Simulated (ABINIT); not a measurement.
The system is CaSi2.

```
Ca Si
1.0
     3.85000    0.00000    0.00000
    -1.92500    3.33420    0.00000
     0.00000    0.00000    5.20000
Ca Si
1 2
Direct
  0.00000 0.00000 0.00000
  0.66667 0.33333 0.60000
  0.33333 0.66667 0.40000
```

Measurements of this composition are mostly on another form, of space group No. 166.

```yaml
Program: ABINIT 10.8.3 (patched build)
Task: single point
Functional: PBE
Potentials_or_basis: JTH PAW PBE v2.0
Cutoff: 517 eV
k_mesh: 8 × 8 × 5
Occupations: fermi-dirac, width 0.05 eV
Spin: no spin polarisation
```

On this cell: pressure -1.3 GPa; largest force 0.858 eV/Å; band gap on the k mesh none (metal or under the smearing width).

The same run follows on a disturbed copy (atoms moved at random, drawn with an rms of 0.05 Å):

```
CELL_PARAMETERS angstrom
3.85000 0.00000 0.00000
-1.92500 3.33420 0.00000
0.00000 0.00000 5.20000
ATOMIC_POSITIONS crystal
Ca 0.99296 0.99905 0.99563
Si 0.67185 0.35331 0.60128
Si 0.33865 0.66323 0.39465
```

**Question.** What does the disturbed cell give?

**Answer.** The energy (extrapolated to zero smearing) moves by +21.8 meV/atom; pressure -1.3 GPa; largest force 1.252 eV/Å; band gap on the k mesh none (metal or under the smearing width).

Forces in eV/Å, atoms in the order of the input:
```
Ca   0.069  0.090  0.039
Si   0.340 -0.586 -1.053
Si  -0.408  0.495  1.014
```

Stress tensor (GPa, compression positive):
```
 0.34 -0.16  0.55
-0.16  0.04 -0.64
 0.55 -0.64 -4.16
```

Of two timed runs behind this (PBE single point; inputs of 3 atoms), the shorter took 47 s of wall time and the longer 2.9 min, on one thread of Arm Neoverse V1. Launch command: `abinit run.abi > log 2>&1`. The hosts were shared with other jobs, which can slow a run.
